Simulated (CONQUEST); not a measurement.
# GaP under changes of volume

One of the cells (20.236 Å³/atom); the others are scaled copies at fixed shape and fractional positions:

```xyz
8
Lattice="3.8417 0.0000 0.0000 0.0000 6.3329 0.0000 0.0000 0.0000 6.6541" Properties=species:S:1:pos:R:3 pbc="T T T"
Ga    0.0000    0.0003    4.4360
Ga    1.9209    0.0003    1.1090
Ga    0.0000    3.1668    2.2180
Ga    1.9209    3.1668    5.5450
P     0.0000    2.3682    4.4360
P     1.9209    2.3682    1.1090
P     0.0000    5.5346    2.2180
P     1.9209    5.5346    5.5450
```

Measurements of this composition are mostly on another form, of space group No. 216.

| Item | Value |
| --- | --- |
| Program | CONQUEST 1.3 |
| Functional | LDA |
| Potentials or basis | PseudoDojo NC LDA, DZP, grid of 36 × 60 × 64 points |
| k mesh | 7 × 4 × 4 |
| Occupations | fermi-dirac, width 0.05 eV |
| Spin | no spin polarisation |

```csv
volume (Å³/atom),energy over the lowest point (meV/atom),pressure (GPa),gap on the mesh (eV),largest force (eV/Å)
19.022,?,?,?,?
19.427,1.77,1.7,1.29,0.030
19.831,0.00,-0.2,1.24,0.024
20.236,2.67,-1.9,1.19,0.015
20.641,9.49,-3.5,1.14,0.005
21.046,20.10,-4.9,1.09,0.009
21.450,33.97,-6.0,1.05,0.015
```

Q: What does the run at 19.022 Å³/atom give?

A: Energy over the lowest point 8.59 meV/atom; pressure 3.7 GPa; gap on the mesh 1.26 eV; largest force 0.037 eV/Å.

Worked out: A Birch-Murnaghan fit of order 3 (a polynomial in V^(-2/3)) to the other rows has its minimum at 19.78 Å³/atom with B0 = V·E''(V) = 88 GPa and B' = 3.7 at fixed shape and positions, which overstates the stiffness. It gives 8.57 meV/atom at 19.022 Å³/atom, against the run's 8.59, and -dE/dV = 3.7 GPa, against 3.7. A straight line through the other rows of the gap, of slope -2.45 eV per unit of ln V, extrapolates to 1.34 eV, against the run's 1.26.

Energies are extrapolated to zero smearing.

Caveats: an odd mesh through Γ misses points on the zone boundary, where band edges often lie; the basis of atomic orbitals isn't converged, which shifts pressures, moduli and gaps. Spin-orbit coupling on Ga is left out.

Run times: 7 timed runs behind this (LDA equation of state) took 68 to 88 s of wall time each (median 77 s), on one thread of Intel Xeon Platinum 8488C (Sapphire Rapids). Launch command: `Conquest`. The hosts were shared, so the times are rough.
